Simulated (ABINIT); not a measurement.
# CeIn3 (Pm-3m) in ABINIT: single point with LDA

Aim: the single point of CeIn3 with LDA.

Program: ABINIT 10.8.3 (patched build). These are calculated values, not measurements. Logs are shortened: lines on timing, memory, paths and dates and some standing lists are left out, and cuts for length are marked. The log counts tension as positive stress, the text compression.

### 1 The structure

The structure is cubic, space group Pm-3m (No. 221). The conventional cell has a = 4.691 Å, b = 4.691 Å, c = 4.691 Å, α = 90.00°, β = 90.00°, γ = 90.00°. Ce (site symmetry m-3m) is surrounded by 12 In at 3.32 Å. In (site symmetry 4/mmm) has 4 Ce at 3.32 Å and 8 In at 3.32 Å as nearest neighbours.

### 2 Single point, LDA, collinear spin, ferromagnetic start

The input, run.abi:

```
# Pseudopotentials
pp_dirpath "./"
pseudos "Ce_sc.hgh, In_sc.hgh"

# Structure
acell 3*1.0 Angstrom
rprim
     4.6907400000     0.0000000000     0.0000000000
     0.0000000000     4.6907400000     0.0000000000
     0.0000000000     0.0000000000     4.6907400000
ntypat 2
znucl 58 49
natom 4
typat 1 2 2 2
xcart
     0.0000000000     0.0000000000     0.0000000000
     2.3453700000     2.3453700000     0.0000000000
     2.3453700000     0.0000000000     2.3453700000
     0.0000000000     2.3453700000     2.3453700000 Angstrom

# Plane-wave basis
ecut 53.0

# k points
kptopt 1
ngkpt 4 4 4
nshiftk 1
shiftk 0.0 0.0 0.0

# Exchange and correlation
ixc 7

# Bands and occupations
nband 34
occopt 3
tsmear 0.05 eV

# Spin
nsppol 2
spinat
     0.0000000000     0.0000000000     1.0000000000
     0.0000000000     0.0000000000     0.0000000000
     0.0000000000     0.0000000000     0.0000000000
     0.0000000000     0.0000000000     0.0000000000

# SCF cycle
nstep 100
tolvrs 1.0e-10

# Output
iomode 3
prtwf 0
prtden 0
prteig 0
prtebands 0
enunit 1
prtvol 2
```

Potentials or basis: HGH LDA semicore.

Run with:

```bash
$ mpirun --bind-to none -np 4 abinit run.abi > log 2>&1
```

run.abo:

```text
.Version 10.8.3 of ABINIT
 Symmetries : space group Pm -3 m (#221); Bravais cP (primitive cubic)
================================================================================
 Values of the parameters that define the memory need of the present run
     intxc =       0    ionmov =       0      iscf =       7    lmnmax =       7
     lnmax =       7     mgfft =      60  mpssoang =       4    mqgrid =    3001
     natom =       4  nloc_mem =       1    nspden =       2   nspinor =       1
    nsppol =       2      nsym =      48    n1xccc =       0    ntypat =       2
    occopt =       3   xclevel =       1
       mpw =       12890          nfft =      216000          nkpt =          10
================================================================================
================================================================================

--------------------------------------------------------------------------------
------------- Echo of variables that govern the present computation ------------
--------------------------------------------------------------------------------
 -outvars: echo values of preprocessed input variables --------
            acell      1.8897261259E+00  1.8897261259E+00  1.8897261259E+00 Bohr
              amu      1.40115000E+02  1.14820000E+02
             ecut      5.30000000E+01 Hartree
           enunit           1
              ixc           7
         kptrlatt        4    0    0      0    4    0      0    0    4
          kptrlen      3.54568557E+01
            natom           4
            nband          34
            ngfft          60      60      60
             nkpt          10
           nspden           2
           nsppol           2
            nstep         100
             nsym          48
           ntypat           2
           occopt           3
           prtden           0
        prtebands           0
           prteig           0
           prtvol           2
            prtwf           0
            rprim      4.6907400000E+00  0.0000000000E+00  0.0000000000E+00
                       0.0000000000E+00  4.6907400000E+00  0.0000000000E+00
                       0.0000000000E+00  0.0000000000E+00  4.6907400000E+00
          spgroup         221
           spinat      0.0000000000E+00  0.0000000000E+00  1.0000000000E+00
                       0.0000000000E+00  0.0000000000E+00  0.0000000000E+00
                       0.0000000000E+00  0.0000000000E+00  0.0000000000E+00
                       0.0000000000E+00  0.0000000000E+00  0.0000000000E+00
           tolvrs      1.00000000E-10
           tsmear      1.83746611E-03 Hartree
            typat      1  2  2  2
           xangst      0.0000000000E+00  0.0000000000E+00  0.0000000000E+00
                       2.3453700000E+00  2.3453700000E+00  0.0000000000E+00
                       2.3453700000E+00  0.0000000000E+00  2.3453700000E+00
                       0.0000000000E+00  2.3453700000E+00  2.3453700000E+00
            xcart      0.0000000000E+00  0.0000000000E+00  0.0000000000E+00
                       4.4321069639E+00  4.4321069639E+00  0.0000000000E+00
                       4.4321069639E+00  0.0000000000E+00  4.4321069639E+00
                       0.0000000000E+00  4.4321069639E+00  4.4321069639E+00
             xred      0.0000000000E+00  0.0000000000E+00  0.0000000000E+00
                       5.0000000000E-01  5.0000000000E-01  0.0000000000E+00
                       5.0000000000E-01  0.0000000000E+00  5.0000000000E-01
                       0.0000000000E+00  5.0000000000E-01  5.0000000000E-01
            znucl       58.00000   49.00000

================================================================================

 chkinp: Checking input parameters for consistency.

================================================================================
== DATASET  1 ==================================================================

--- !DatasetInfo
iteration_state: {dtset: 1, }
dimensions: {natom: 4, nkpt: 10, mband: 34, nsppol: 2, nspinor: 1, nspden: 2, mpw: 12890, }
cutoff_energies: {ecut:  53.0, pawecutdg:  -1.0, }
electrons: {nelect:   5.10000000E+01, charge:   0.00000000E+00, occopt:   3.00000000E+00, tsmear:   1.83746611E-03, }
meta: {optdriver: 0, ionmov: 0, optcell: 0, iscf: 7, paral_kgb: 0, }
...

 Exchange-correlation functional for the present dataset will be:
  LDA: Perdew-Wang 92 LSD fit to Ceperley-Alder data - ixc=7
  J.P.Perdew and Y.Wang, PRB 45, 13244 (1992)

 Real(R)+Recip(G) space primitive vectors, cartesian coordinates (Bohr,Bohr^-1):
 R(1)=  8.8642139  0.0000000  0.0000000  G(1)=  0.1128132  0.0000000  0.0000000
[... 362 lines left out ...]
 -29.03484  -11.59251  -11.59251  -11.59251   -8.47581   -8.46680   -8.46680   -8.46680
  -8.41433   -8.41433   -8.41433   -8.25849   -8.25849   -8.25762   -8.25762   -8.25762
  -8.07682   -8.07682   -8.07682    0.94618    0.94618    0.94618    2.53651    4.49592
   4.49592    4.49592    6.05706    6.05706    6.05706    7.13645    7.13645    7.13645
   7.38518    9.27915
 Eigenvalues (   eV  ) for nkpt=  10  k points, SPIN DOWN:
 kpt#   1, nband= 34, wtk=  0.01563, kpt=  0.0000  0.0000  0.0000 (reduced coord)
 -27.96053  -10.81135  -10.81135  -10.81135   -8.57658   -8.57658   -8.57658   -8.56153
  -8.41837   -8.41837   -8.29763   -8.29763   -8.29763   -8.19522   -8.19522   -8.07304
  -8.03913   -8.03913   -8.03913   -2.74953    2.99253    2.99253    4.92398    4.92398
   4.92398    8.34823    8.34823    8.34823    8.45512    8.45512    8.45512    9.56605
   9.58277    9.62795
 kpt#   2, nband= 34, wtk=  0.09375, kpt=  0.2500  0.0000  0.0000 (reduced coord)
 -27.95835  -10.91228  -10.83706  -10.83706   -8.56123   -8.49665   -8.49573   -8.49573
  -8.39164   -8.37068   -8.31286   -8.25835   -8.25835   -8.22987   -8.19444   -8.11870
  -8.11870   -8.11018   -8.03900   -2.21193    1.39957    3.35230    4.80971    4.80971
   6.11646    6.58938    7.52010    7.52010    8.49346    9.33579    9.34785    9.54808
   9.60270    9.79889
 kpt#   3, nband= 34, wtk=  0.04688, kpt=  0.5000  0.0000  0.0000 (reduced coord)
 -27.95617  -11.00743  -10.86186  -10.86186   -8.54375   -8.39513   -8.36575   -8.33022
  -8.31149   -8.31149   -8.30812   -8.30812   -8.30466   -8.29767   -8.21328   -8.21328
  -8.20149   -8.16483   -8.03889   -0.98939   -0.43405    4.14924    4.62163    4.62163
   5.01375    7.59117    7.59117    8.17886    8.42798    8.53494    9.39405    9.51526
[... 28 lines left out ...]
  -8.18748   -8.14577   -8.08714   -0.44649    0.53164    1.81044    4.22015    4.53301
   4.67926    6.27254    8.20491    8.69933    8.76448    9.11802    9.20342    9.34706
   9.45210    9.51455
 kpt#   9, nband= 34, wtk=  0.09375, kpt=  0.5000  0.5000  0.2500 (reduced coord)
 -27.95123  -10.93041  -10.93041  -10.90139   -8.44102   -8.44102   -8.43386   -8.38731
  -8.38731   -8.38544   -8.36044   -8.27837   -8.24790   -8.24162   -8.24162   -8.24108
  -8.12138   -8.10506   -8.10506    0.12409    1.03573    1.03573    3.62648    4.34658
   5.06415    5.06415    8.90988    8.90995    9.09909    9.26156    9.31271    9.38320
   9.48552    9.49146
 kpt#  10, nband= 34, wtk=  0.01563, kpt=  0.5000  0.5000  0.5000 (reduced coord)
 -27.94984  -10.90134  -10.90134  -10.90134   -8.46350   -8.46337   -8.46337   -8.46337
  -8.40823   -8.40823   -8.40823   -8.25278   -8.25278   -8.25278   -8.25081   -8.25081
  -8.07216   -8.07216   -8.07216    1.00705    1.00705    1.00705    2.56046    4.65385
   4.65385    4.65385    9.22540    9.22635    9.22727    9.31441    9.35464    9.52416
   9.56052    9.63695
 Total charge density [el/Bohr^3]
)     Maximum=    1.1744E+00  at reduced coord.    0.5333    0.5333    0.9333
)Next maximum=    1.1744E+00  at reduced coord.    0.4667    0.5333    0.9333
)     Minimum=    1.2668E-05  at reduced coord.    0.5000    0.5000    0.0000
)Next minimum=    1.2668E-05  at reduced coord.    0.5000    0.0000    0.5000
   Integrated=    5.1000E+01
 Spin up density      [el/Bohr^3]
)     Maximum=    5.8726E-01  at reduced coord.    0.5333    0.5333    0.9333
)Next maximum=    5.8726E-01  at reduced coord.    0.4667    0.5333    0.9333
)     Minimum=    6.7878E-06  at reduced coord.    0.5000    0.5000    0.0000
)Next minimum=    6.7878E-06  at reduced coord.    0.5000    0.0000    0.5000
   Integrated=    2.6169E+01
 Spin down density    [el/Bohr^3]
)     Maximum=    5.8719E-01  at reduced coord.    0.5333    0.5333    0.9333
)Next maximum=    5.8719E-01  at reduced coord.    0.4667    0.5333    0.9333
)     Minimum=    5.8803E-06  at reduced coord.    0.5000    0.5000    0.0000
)Next minimum=    5.8803E-06  at reduced coord.    0.5000    0.0000    0.5000
   Integrated=    2.4831E+01
 Magnetization (spin up - spin down) [el/Bohr^3]
)     Maximum=    3.4015E-01  at reduced coord.    0.0000    0.9500    0.9500
)Next maximum=    3.4015E-01  at reduced coord.    0.0000    0.0500    0.9500
)     Minimum=   -4.4167E-04  at reduced coord.    0.4500    0.4500    0.0000
)Next minimum=   -4.4167E-04  at reduced coord.    0.5500    0.4500    0.0000
   Integrated=    1.3372E+00
 Relative magnetization (=zeta, between -1 and 1)
)     Maximum=    8.9071E-01  at reduced coord.    0.0000    0.9667    0.9667
)Next maximum=    8.9071E-01  at reduced coord.    0.0000    0.0333    0.9667
)     Minimum=   -5.4474E-03  at reduced coord.    0.5000    0.4500    0.3167
)Next minimum=   -5.4474E-03  at reduced coord.    0.4500    0.5000    0.3167

--- !EnergyTerms
iteration_state     : {dtset: 1, }
comment             : Components of total free energy in Hartree
kinetic             :  1.50317699526010E+02
hartree             :  4.65317964772752E+01
xc                  : -2.70800042335245E+01
Ewald energy        : -1.68260698012064E+02
psp_core            :  1.07769659428211E+01
local_psp           : -1.49431883647055E+02
non_local_psp       : -7.07777613293698E+01
internal            : -2.07923885275908E+02
'-kT*entropy'       : -2.10095862220631E-03
total_energy        : -2.07925986234530E+02
total_energy_eV     : -5.65795432200433E+03
band_energy         : -1.23270819638606E+01
...

 Cartesian components of stress tensor (hartree/bohr^3)
  sigma(1 1)=  3.05883947E-04  sigma(3 2)=  0.00000000E+00
  sigma(2 2)=  3.05883947E-04  sigma(3 1)=  0.00000000E+00
  sigma(3 3)=  3.05883947E-04  sigma(2 1)=  0.00000000E+00

-Cartesian components of stress tensor (GPa)         [Pressure= -8.9994E+00 GPa]
- sigma(1 1)=  8.99941642E+00  sigma(3 2)=  0.00000000E+00
- sigma(2 2)=  8.99941642E+00  sigma(3 1)=  0.00000000E+00
- sigma(3 3)=  8.99941642E+00  sigma(2 1)=  0.00000000E+00

== END DATASET(S) ==============================================================
================================================================================

 -outvars: echo values of variables after computation  --------
            acell      1.8897261259E+00  1.8897261259E+00  1.8897261259E+00 Bohr
           etotal     -2.0792598623E+02
            fcart     -0.0000000000E+00 -0.0000000000E+00 -0.0000000000E+00
                      -0.0000000000E+00 -0.0000000000E+00 -0.0000000000E+00
                      -0.0000000000E+00 -0.0000000000E+00 -0.0000000000E+00
                      -0.0000000000E+00 -0.0000000000E+00 -0.0000000000E+00
            rprim      4.6907400000E+00  0.0000000000E+00  0.0000000000E+00
                       0.0000000000E+00  4.6907400000E+00  0.0000000000E+00
                       0.0000000000E+00  0.0000000000E+00  4.6907400000E+00
           strten      3.0588394683E-04  3.0588394683E-04  3.0588394683E-04
                       0.0000000000E+00  0.0000000000E+00  0.0000000000E+00
           xangst      0.0000000000E+00  0.0000000000E+00  0.0000000000E+00
                       2.3453700000E+00  2.3453700000E+00  0.0000000000E+00
                       2.3453700000E+00  0.0000000000E+00  2.3453700000E+00
                       0.0000000000E+00  2.3453700000E+00  2.3453700000E+00
             xred      0.0000000000E+00  0.0000000000E+00  0.0000000000E+00
                       5.0000000000E-01  5.0000000000E-01  0.0000000000E+00
                       5.0000000000E-01  0.0000000000E+00  5.0000000000E-01
                       0.0000000000E+00  5.0000000000E-01  5.0000000000E-01
 Calculation completed.
```

It took 5 min on 4 MPI ranks of Arm Neoverse V2, shared host; peak memory 0.68 GiB.

What came out:

* Free energy: -5657.9543 eV
* Pressure: -9.0 GPa
* Band gap on the k mesh: none (metal or under the smearing width)
* Net moment: 1.34 μB per cell
* Site moments: Ce +1.02; In +0.00 μB
* Valence electrons inside the program's atomic spheres: Ce 7.18; In 9.91

Caveat: the magnetic or orbital state may not be the lowest; small starting moments can end in a higher magnetic state in this program; spin-orbit coupling is left out, which moves the levels of the heavy elements; HGH potentials are hard and often keep d shells in the core, so these values are rough; without U or exact exchange the f levels are misplaced, which can close gaps and shift moments and volumes. The state reached can hang on the start; a lower one may exist.
